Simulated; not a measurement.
# VO2: field gradients as cell or settings change, part 3 of 4

More tests of how the quadrupolar parameters of VO2 respond to changes of cell, atoms or settings. The cell is a COD entry. Its positions were relaxed in an earlier run. Planned: ions relaxed at fixed cell; functional r2SCAN at the relaxed positions; a check of xc_grid; a check of preconditioner.

DFT, PBE, plane-wave PAW, default files, scalar-relativistic, frozen cores, as far as a step names no other. The steps go on from the part before.

**4. A check on settings: basis.xc_grid = 3**

input.yaml reads:

```yaml
crystal:
  lattice:
    - [6.015, -1.8465, 0.0]
    - [6.015, 1.8465, 0.0]
    - [-1.7803600742, 0.0, 6.1682021697]
  atoms:
    - { symbol: V, position: [0.8039411145, 0.8039411145, 0.7220041153], spin: 1.0 }
    - { symbol: V, position: [0.1960588855, 0.1960588855, 0.2779958847], spin: 1.0 }
    - { symbol: V, position: [0.900539081, 0.900539081, 0.2973193529], spin: 1.0 }
    - { symbol: V, position: [0.099460919, 0.099460919, 0.7026806471], spin: 1.0 }
    - { symbol: O, position: [0.6349626458, 0.6349626458, 0.7046689689] }
    - { symbol: O, position: [0.3650373542, 0.3650373542, 0.2953310311] }
    - { symbol: O, position: [0.8627947959, 0.8627947959, 0.9933525007] }
    - { symbol: O, position: [0.1372052041, 0.1372052041, 0.0066474993] }
    - { symbol: O, position: [0.9407217091, 0.9407217091, 0.6319640935] }
    - { symbol: O, position: [0.0592782909, 0.0592782909, 0.3680359065] }
    - { symbol: O, position: [0.7334699273, 0.7334699273, 0.342101563] }
    - { symbol: O, position: [0.2665300727, 0.2665300727, 0.657898437] }
magnetization:
  spin_polarized: true
kpoints:
  mp_grid: { grid: [10, 10, 6] }
scf:
  occupations: { method: fermi_dirac, width: 0.05 }
hamiltonian:
  xc: pbe
  pseudopotentials: { kind: paw, frozen_core: stored }
output:
  forces: true
  stress: true
  populations: true
  efg: { quadrupole_moments_barn: { V: -0.052, O: -0.02558 } }
basis:
  xc_grid: 3
```

Run with:

```sh
$ dft run input.yaml --threads 4 --pin off --max-ram 8192MiB --backend cpu --events-out ev --progress --plain --runs-dir out
```

Output:

```text
Warning: RAYON_NUM_THREADS=4 ignored (pool sized by the plan → 4); use --threads N
Engine: dft, x86_64-unknown-linux-gnu
Pseudopotentials: kind: paw
Pseudopotential: V, paw, valence charge 13, recommended cutoff 420 eV (normal), V.paw
Pseudopotential: O, paw, valence charge 6, recommended cutoff 420 eV (normal), O.paw
Functional definition: PBE
  parameter kappa = 0.804
  parameter beta = 0.06672455060314922
  exchange = pbe_x(kappa = kappa, mu = beta*pi^2/3)
  correlation = pbe_c(beta = beta)
Crystal: 12 atoms, lattice volume = 137.017 Å³
Basis set: ecut = 420 eV, 2677 PW (Γ), exchange–correlation on 135×135×135 points (27 copies of the dense FFT grid, shifted against one another)
Bands: 64, of which v1, the nominal top of the filled ones, is band 50 counted from 1 (49 counted from 0)
Symmetry: 4 space group operations
Space group: C2/m (ITA 12), of the structure as read, at distance tolerance 5.2e-5 Å
Magnetic group: BNS 12.58 (UNI 65), of the structure as read, at distance tolerance 5.2e-5 Å
k-points: 172 of 600
Non-local potential: V, projectors of the file, l = 0: 3, l = 1: 2, l = 2: 3, l = 3: 1
Non-local potential: O, projectors of the file, l = 0: 2, l = 1: 2, l = 2: 1
PAW form: soft (Blöchl's): semilocal exchange-correlation on the pseudo side does not see the compensation charge
PAW one-centre angular grid: V, 590 points (default); XC on 64 Gauss nodes
PAW one-centre angular grid: O, 110 points (default); XC on 64 Gauss nodes
Initial density: superposition of atomic densities (chi_scale 0.1, normalization cell, long waves kept (reshape's long-wave potential 0.09 eV rms))
Starting moments: Σ|m| = 4 μB on 4 of 12 sites
Initial wavefunctions: pseudopotential atomic-orbital guess
Functional: x = pbe(κ = 0.804, μ = 0.2195149727645171), c = pbe(β = 0.06672455060314922)
SCF iter   1: F=—  HF=-16198.818075 eV  |F-HF|=—  |Δ(HF+E_count)|=         —  Δρ=3.55e-2 (↑3.55e-2 ↓3.17e-2)  dr2=4.82e0  dr2_m=4.60e-1  M=4.000 μB ∫|m|=4.637 μB  β_m=0.30  ethr=3.10e-3  ⟨swp⟩=5.5  Hψ=74147  notcnv=0
Mixer restart at iter 1: flushing history
preconditioner: auto → Kerker (q_TF=auto, 2.589 Å⁻¹)  [metal: Δε(μ)=0.004 eV  Ē_g=9.985 eV  σ=0.050 eV  W_gap=0.02  n_scr=40 (ndim 8)  ℏωp=26.2 eV  f_vac=0.052  D(μ)=6.59/eV (n_scr^D=60)]
spin=Collinear: Kerker preconditioning applied to the charge; magnetization (m = ρ↑ − ρ↓) channel mixes plain (no charge-response kernel on spin).
SCF iter   2: F=—  HF=-16197.733654 eV  |F-HF|=—  |Δ(HF+E_count)|=    1.08e0  Δρ=2.66e-2 (↑2.66e-2 ↓2.13e-2)  dr2=2.90e0  dr2_m=2.20e-1  M=4.000 μB ∫|m|=4.750 μB  β_m=0.57  ethr=3.10e-3  ⟨swp⟩=2.0  Hψ=29280  notcnv=0  defer=620
SCF iter   3: F=—  HF=-16198.061363 eV  |F-HF|=—  |Δ(HF+E_count)|=   3.28e-1  Δρ=9.56e-3 (↑9.56e-3 ↓9.01e-3)  dr2=9.82e-1  dr2_m=1.42e-2  M=4.000 μB ∫|m|=4.931 μB  β_m=0.69  ethr=2.90e-3  ⟨swp⟩=2.0  Hψ=34581  notcnv=0  defer=620
SCF iter   4: F=—  HF=-16197.787856 eV  |F-HF|=—  |Δ(HF+E_count)|=   2.74e-1  Δρ=4.65e-3 (↑4.65e-3 ↓4.08e-3)  dr2=2.81e-1  dr2_m=1.39e-3  M=4.000 μB ∫|m|=5.021 μB  β_m=0.85  ethr=9.82e-4  ⟨swp⟩=2.9  Hψ=39480  notcnv=0  defer=695
SCF iter   5: F=—  HF=-16197.803226 eV  |F-HF|=—  |Δ(HF+E_count)|=         —  Δρ=4.03e-3 (↑4.03e-3 ↓2.98e-3)  dr2=9.99e-2  dr2_m=1.11e-3  M=4.000 μB ∫|m|=4.984 μB  β_m=0.85  ethr=2.81e-4  ⟨swp⟩=2.0  Hψ=34613  notcnv=0  defer=695
Mixer restart at iter 5: flushing history
SCF iter   6: F=—  HF=-16197.824516 eV  |F-HF|=—  |Δ(HF+E_count)|=   2.13e-2  Δρ=1.92e-3 (↑1.92e-3 ↓1.79e-3)  dr2=4.27e-2  dr2_m=2.09e-4  M=4.000 μB ∫|m|=4.978 μB  β_m=0.87  ethr=9.99e-5  ⟨swp⟩=2.0  Hψ=35721  notcnv=0  defer=695
SCF iter   7: F=—  HF=-16197.831810 eV  |F-HF|=—  |Δ(HF+E_count)|=   7.29e-3  Δρ=1.25e-3 (↑1.25e-3 ↓9.50e-4)  dr2=2.37e-2  dr2_m=1.80e-4  M=4.000 μB ∫|m|=4.970 μB  β_m=0.94  ethr=4.27e-5  ⟨swp⟩=2.3  Hψ=36212  notcnv=0  defer=690
SCF iter   8: F=—  HF=-16197.838129 eV  |F-HF|=—  |Δ(HF+E_count)|=   6.32e-3  Δρ=7.81e-4 (↑7.81e-4 ↓4.68e-4)  dr2=5.38e-3  dr2_m=1.05e-4  M=4.000 μB ∫|m|=4.962 μB  β_m=0.92  ethr=2.37e-5  ⟨swp⟩=2.0  Hψ=34955  notcnv=0  defer=685
SCF iter   9: F=—  HF=-16197.839882 eV  |F-HF|=—  |Δ(HF+E_count)|=   1.75e-3  Δρ=4.61e-4 (↑4.61e-4 ↓2.05e-4)  dr2=9.02e-4  dr2_m=5.28e-5  M=4.000 μB ∫|m|=4.958 μB  β_m=0.90  ethr=5.38e-6  ⟨swp⟩=2.0  Hψ=35245  notcnv=0  defer=685
SCF iter  10: F=—  HF=-16197.840137 eV  |F-HF|=—  |Δ(HF+E_count)|=   2.56e-4  Δρ=4.10e-4 (↑4.10e-4 ↓1.43e-4)  dr2=3.73e-4  dr2_m=5.06e-5  M=4.000 μB ∫|m|=4.956 μB  β_m=0.95  ethr=9.02e-7  ⟨swp⟩=2.0  Hψ=30967  notcnv=0  defer=685
SCF iter  11: F=—  HF=-16197.840255 eV  |F-HF|=—  |Δ(HF+E_count)|=   1.17e-4  Δρ=1.89e-4 (↑1.89e-4 ↓9.55e-5)  dr2=1.20e-4  dr2_m=7.01e-6  M=4.000 μB ∫|m|=4.957 μB  β_m=0.97  ethr=3.73e-7  ⟨swp⟩=2.0  Hψ=30141  notcnv=0  defer=685
SCF iter  12: F=—  HF=-16197.840271 eV  |F-HF|=—  |Δ(HF+E_count)|=   1.62e-5  Δρ=6.05e-5 (↑6.05e-5 ↓3.90e-5)  dr2=1.92e-5  dr2_m=7.05e-7  M=4.000 μB ∫|m|=4.957 μB  β_m=0.99  ethr=1.20e-7  ⟨swp⟩=2.0  Hψ=30792  notcnv=0  defer=685
SCF iter  13: F=—  HF=-16197.840035 eV  |F-HF|=—  |Δ(HF+E_count)|=   2.36e-4  Δρ=6.89e-5 (↑6.89e-5 ↓2.16e-5)  dr2=1.23e-5  dr2_m=1.08e-6  M=4.000 μB ∫|m|=4.957 μB  β_m=0.99  ethr=1.92e-8  ⟨swp⟩=2.3  Hψ=38735  notcnv=0  defer=685
SCF iter  14: F=—  HF=-16197.840035 eV  |F-HF|=—  |Δ(HF+E_count)|=   4.79e-7  Δρ=3.87e-5 (↑3.87e-5 ↓9.39e-6)  dr2=3.36e-6  dr2_m=3.55e-7  M=4.000 μB ∫|m|=4.957 μB  β_m=1.00  ethr=1.23e-8  ⟨swp⟩=2.0  Hψ=37429  notcnv=0  defer=685
SCF iter  15: F=—  HF=-16197.840036 eV  |F-HF|=—  |Δ(HF+E_count)|=   2.41e-7  Δρ=2.22e-5 (↑2.22e-5 ↓5.39e-6)  dr2=1.17e-6  dr2_m=1.18e-7  M=4.000 μB ∫|m|=4.957 μB  β_m=0.96  ethr=3.36e-9  ⟨swp⟩=2.1  Hψ=27899  notcnv=0  defer=685
SCF iter  16: F=—  HF=-16197.840036 eV  |F-HF|=—  |Δ(HF+E_count)|=   8.62e-8  Δρ=3.96e-6 (↑3.96e-6 ↓1.78e-6)  dr2=4.92e-8  dr2_m=2.73e-9  M=4.000 μB ∫|m|=4.957 μB  β_m=0.98  ethr=1.17e-9  ⟨swp⟩=2.4  Hψ=33238  notcnv=0  defer=685
SCF iter  17: F=-16197.840036 eV  HF=-16197.840036 eV  |F-HF|=6.15e-9  |Δ(HF+E_count)|=   3.94e-9  Δρ=1.33e-6 (↑1.33e-6 ↓1.09e-6)  dr2=1.08e-8  dr2_m=4.68e-11  M=4.000 μB ∫|m|=4.957 μB  ethr=4.92e-11  ⟨swp⟩=6.6  Hψ=72152  notcnv=0
SCF 1 converged in 17 iterations: F = -16197.840036 eV  dr2 = 1.08e-8
SCF converged after 17 iterations
Magnetization: 4.0000 μB (52.0000 up, 48.0000 down)
Absolute magnetization: 4.9576 μB (∫|ρ↑−ρ↓|, with the PAW one-centre terms)
Spin contamination: 0.0730 ħ² per cell (⟨S²⟩ above its minimum at these occupations)
Per-site moments (μB) at R_I (Å): [(0.6521016434565099, 0.6966199548818796), (0.65210164345651, 0.6966199548818794), (0.9118472255534957, 0.7574699906794781), (0.9118472255534956, 0.7574699906794781), (-0.04927282821022386, 0.7814783647066502), (-0.04927282821022367, 0.7814783647066502), (-0.09212251454679228, 0.6966199548818796), (-0.09212251454679235, 0.6966199548818794), (-0.04878293587518607, 0.7574699906794781), (-0.048782935875186534, 0.7574699906794781), (-0.0160161161361246, 0.7911790192586047), (-0.016016116136124522, 0.7911790192586048)]
Free energy (F): -16197.840036 eV
Harris-Foulkes:  -16197.840036 eV  (|F-HF|=6.15e-9)
Internal energy: -16197.798075 eV  (E = F + TS)
E sigma→0 (E₀):  -16197.819055 eV
Entropy (-TS):   -0.041961 eV (-3.497 meV/atom)
Fermi energy:    9.019802 eV
--- Per-component energies (eV) ---
  E_band       = -1102.597735
  E_kinetic    = 2738.117296
  E_local      = -9110.122295  (includes V_loc(G=0)·N_el)
  E_nonlocal   = 187.337534
  E_hartree    = 3775.906078
  E_xc         = -1109.067453
  E_vxc        = -1410.540896  (∫ρ·V_xc dr)
  E_paw        = -5705.489065  (= ΣΔE_a)
  E_vpaw       = -1059.225425  (= ΣTr[D̂ρ^β])
  E_aug_tail   = 0.020550  (compensation charges beyond the density's cutoff)
  E_ewald      = -6974.500721
  E_smearing   = -0.041961  (= −TS)
  E_closure    = -0.000000  (closes the sum)
  Σ components = -16197.840036   (vs F -16197.840036, Δ=0.00e0)
--- Forces (eV/Å), atoms counted from 1 ---
  atom   1  V     -0.00504548     0.00000000    -0.00879948
  atom   2  V      0.00504548     0.00000000     0.00879948
  atom   3  V      0.00350230     0.00000000     0.00959940
  atom   4  V     -0.00350230     0.00000000    -0.00959940
  atom   5  O     -0.00378332     0.00000000     0.00527291
  atom   6  O      0.00378332     0.00000000    -0.00527291
  atom   7  O     -0.00042916     0.00000000     0.00244570
  atom   8  O      0.00042916     0.00000000    -0.00244570
  atom   9  O     -0.00224381     0.00000000     0.00652854
  atom  10  O      0.00224381     0.00000000    -0.00652854
  atom  11  O     -0.00231539     0.00000000     0.00060013
  atom  12  O      0.00231539     0.00000000    -0.00060013
  max |Σ_I F_I| component: 8.67e-19 eV/Å
--- Stress (GPa, compression-positive) ---
       -0.098664       0.000000      -0.896859
        0.000000       1.113819       0.000000
       -0.896857       0.000000      -0.068481
  P = ⅓ Tr σ = 0.3156 GPa (3.156 kbar)
--- PAW observables at the nuclei: V_zz in 10²¹ V/m², potentials from the cell's mean, atoms counted from 1 ---
  atom   1  V  V_zz =    +2.513642   η = 0.4485   by run symmetry: allowed   C_q = -3.1605 MHz
            electrostatic potential = -2688.251678 V   contact ρ = 66010.748860 e/Å³   contact ρ_s (e/Å³): all electrons -0.661616, valence +0.940962
  atom   2  V  V_zz =    +2.513642   η = 0.4485   by run symmetry: allowed   C_q = -3.1605 MHz
            electrostatic potential = -2688.251678 V   contact ρ = 66010.748860 e/Å³   contact ρ_s (e/Å³): all electrons -0.661616, valence +0.940962
  atom   3  V  V_zz =    +1.800515   η = 0.4544   by run symmetry: allowed   C_q = -2.2639 MHz
            electrostatic potential = -2688.422261 V   contact ρ = 66007.789579 e/Å³   contact ρ_s (e/Å³): all electrons -0.837773, valence +1.221801
  atom   4  V  V_zz =    +1.800515   η = 0.4544   by run symmetry: allowed   C_q = -2.2639 MHz
            electrostatic potential = -2688.422261 V   contact ρ = 66007.789579 e/Å³   contact ρ_s (e/Å³): all electrons -0.837773, valence +1.221801
  atom   5  O  V_zz =    -2.835151   η = 0.8432   by run symmetry: allowed   C_q = +1.7536 MHz
            electrostatic potential = -622.703609 V   contact ρ = 2157.624513 e/Å³   contact ρ_s (e/Å³): all electrons -0.064097, valence -0.148069
  atom   6  O  V_zz =    -2.835151   η = 0.8432   by run symmetry: allowed   C_q = +1.7536 MHz
            electrostatic potential = -622.703609 V   contact ρ = 2157.624513 e/Å³   contact ρ_s (e/Å³): all electrons -0.064097, valence -0.148069
  atom   7  O  V_zz =    +1.220529   η = 0.9574   by run symmetry: allowed   C_q = -0.7549 MHz
            electrostatic potential = -622.420996 V   contact ρ = 2159.157629 e/Å³   contact ρ_s (e/Å³): all electrons -0.195793, valence -0.359418
  atom   8  O  V_zz =    +1.220529   η = 0.9574   by run symmetry: allowed   C_q = -0.7549 MHz
            electrostatic potential = -622.420996 V   contact ρ = 2159.157629 e/Å³   contact ρ_s (e/Å³): all electrons -0.195793, valence -0.359418
  atom   9  O  V_zz =    +2.140043   η = 0.1961   by run symmetry: allowed   C_q = -1.3237 MHz
            electrostatic potential = -622.513302 V   contact ρ = 2157.627005 e/Å³   contact ρ_s (e/Å³): all electrons -0.145102, valence -0.228978
  atom  10  O  V_zz =    +2.140043   η = 0.1961   by run symmetry: allowed   C_q = -1.3237 MHz
            electrostatic potential = -622.513302 V   contact ρ = 2157.627005 e/Å³   contact ρ_s (e/Å³): all electrons -0.145102, valence -0.228978
  atom  11  O  V_zz =    +3.030910   η = 0.4774   by run symmetry: allowed   C_q = -1.8747 MHz
            electrostatic potential = -622.560731 V   contact ρ = 2157.175970 e/Å³   contact ρ_s (e/Å³): all electrons -0.014249, valence -0.043199
  atom  12  O  V_zz =    +3.030910   η = 0.4774   by run symmetry: allowed   C_q = -1.8747 MHz
            electrostatic potential = -622.560731 V   contact ρ = 2157.175970 e/Å³   contact ρ_s (e/Å³): all electrons -0.014249, valence -0.043199
--- Band table (eV; the first three rows and the last of 344) ---
  k-point 0 ↑: bands = ["-57.0905", "-57.0859", "-57.0029", "-56.9949", "-31.1190", "-31.0748", "-30.9617", "-30.9408", "-30.8981", "-30.8837", "-30.8355", "-30.8331", "-30.8255", "-30.7966", "-30.7963", "-30.7778", "-11.0676", "-10.2433", "-9.8208", "-9.7633", "-9.5704", "-9.5649", "-9.5275", "-9.3971", "2.0276", "2.2523", "2.4373", "2.5272", "2.7782", "2.7986", "3.0990", "3.1849", "3.4916", "3.7759", "4.1398", "4.4507", "4.5675", "4.9721", "4.9748", "5.1136", "5.1269", "5.4519", "5.4649", "5.6593", "5.6922", "5.8260", "6.3155", "6.4058", "8.1450", "8.4358", "8.7444", "8.8695", "8.9325", "9.1683", "9.9467", "10.0809", "10.1201", "10.3159", "10.5649", "10.7697", "10.8514", "11.2947", "11.6315", "11.8165"]
  k-point 1 ↑: bands = ["-57.0904", "-57.0859", "-57.0030", "-56.9949", "-31.1178", "-31.0751", "-30.9601", "-30.9410", "-30.8977", "-30.8841", "-30.8369", "-30.8328", "-30.8258", "-30.7972", "-30.7958", "-30.7787", "-11.0387", "-10.2668", "-9.8716", "-9.7226", "-9.5924", "-9.5675", "-9.5108", "-9.3891", "2.0747", "2.2212", "2.4279", "2.4283", "2.7555", "3.0235", "3.1010", "3.1643", "3.5040", "3.6215", "4.1908", "4.5813", "4.6351", "4.8660", "4.8715", "5.1448", "5.2047", "5.3631", "5.4615", "5.6458", "5.7375", "5.8709", "6.2753", "6.3446", "8.2002", "8.4587", "8.7499", "8.8762", "8.8936", "9.1413", "9.9040", "10.0848", "10.0869", "10.3117", "10.6190", "10.7670", "10.9091", "11.1097", "11.6331", "11.8021"]
  k-point 2 ↑: bands = ["-57.0903", "-57.0860", "-57.0030", "-56.9949", "-31.1159", "-31.0750", "-30.9568", "-30.9418", "-30.8969", "-30.8851", "-30.8398", "-30.8319", "-30.8265", "-30.7990", "-30.7944", "-30.7802", "-10.9728", "-10.3237", "-9.9251", "-9.6990", "-9.6055", "-9.5758", "-9.4921", "-9.3741", "2.1543", "2.1813", "2.3225", "2.4103", "2.7932", "3.0988", "3.1047", "3.2655", "3.5405", "3.5932", "4.3158", "4.4273", "4.6239", "4.7505", "4.8151", "5.0772", "5.3860", "5.4020", "5.4528", "5.6552", "5.7787", "5.9504", "6.1241", "6.2886", "8.3373", "8.5128", "8.7489", "8.7714", "8.8889", "9.0591", "9.8914", "10.0385", "10.0461", "10.3017", "10.7010", "10.7282", "10.7641", "11.0809", "11.6404", "11.7605"]
  k-point 171 ↓: bands = ["-56.1159", "-56.1117", "-55.7508", "-55.7416", "-30.3408", "-30.2990", "-29.9290", "-29.9142", "-29.7759", "-29.7577", "-29.7254", "-29.7180", "-29.6788", "-29.6331", "-29.4683", "-29.4318", "-10.7214", "-10.4863", "-9.9367", "-9.9163", "-9.7213", "-9.6386", "-9.5671", "-9.4775", "2.3482", "2.4602", "2.6165", "2.8335", "2.9182", "2.9769", "3.2200", "3.5002", "3.6007", "3.9998", "4.4128", "4.5048", "4.6301", "4.6614", "5.0317", "5.1758", "5.2092", "5.2549", "5.2775", "5.4919", "5.7717", "6.1272", "6.3152", "6.3635", "9.6768", "9.8341", "9.9097", "10.0982", "10.1356", "10.1385", "10.7826", "11.0402", "11.0406", "11.1169", "11.3334", "11.4939", "11.5969", "11.6274", "11.6370", "11.8074"]
--- Löwdin populations: 12 sites ---
  site symbol       q [e]    m [muB]
     0      V     11.6582     0.9785
     1      V     11.6582     0.9785
     2      V     11.6628     1.2687
     3      V     11.6628     1.2687
     4      O      6.6579    -0.0610
     5      O      6.6579    -0.0610
     6      O      6.4975    -0.1247
     7      O      6.4975    -0.1247
     8      O      6.6379    -0.0637
     9      O      6.6379    -0.0637
    10      O      6.7245    -0.0173
    11      O      6.7245    -0.0173
  spilling = 0.003225 (of n_electrons = 100.000000)
```

It took 65 s on 4 threads of Intel Xeon 6975P-C (Granite Rapids), shared host; peak memory 2.1 GiB.

The run ends with no gap over 0.1 eV on the mesh, largest force 0.010 eV/Å, pressure 0.3 GPa, net moment 4.00 μB.

What changed since step 2 (V_zz in 10²¹ V/m²):

```tsv
site	atoms	V_zz, PBE, rigid cores	V_zz, xc_grid 3	η, PBE, rigid cores	η, xc_grid 3	m, PBE, rigid cores (μB)	m, xc_grid 3 (μB)
V1	1, 2	2.51	2.51	0.45	0.45	0.65	0.65
V3	3, 4	1.80	1.80	0.45	0.45	0.91	0.91
O5	5, 6	-2.84	-2.84	0.84	0.84	-0.05	-0.05
O7	7, 8	1.22	1.22	0.96	0.96	-0.09	-0.09
O9	9, 10	2.14	2.14	0.20	0.20	-0.05	-0.05
O11	11, 12	3.03	3.03	0.48	0.48	-0.02	-0.02
```

The sizes of the gradients above 0.15 moved by less than 0.1 % at any site. The free energy stayed within 0.1 meV/atom.

[end of part 3 of 4]
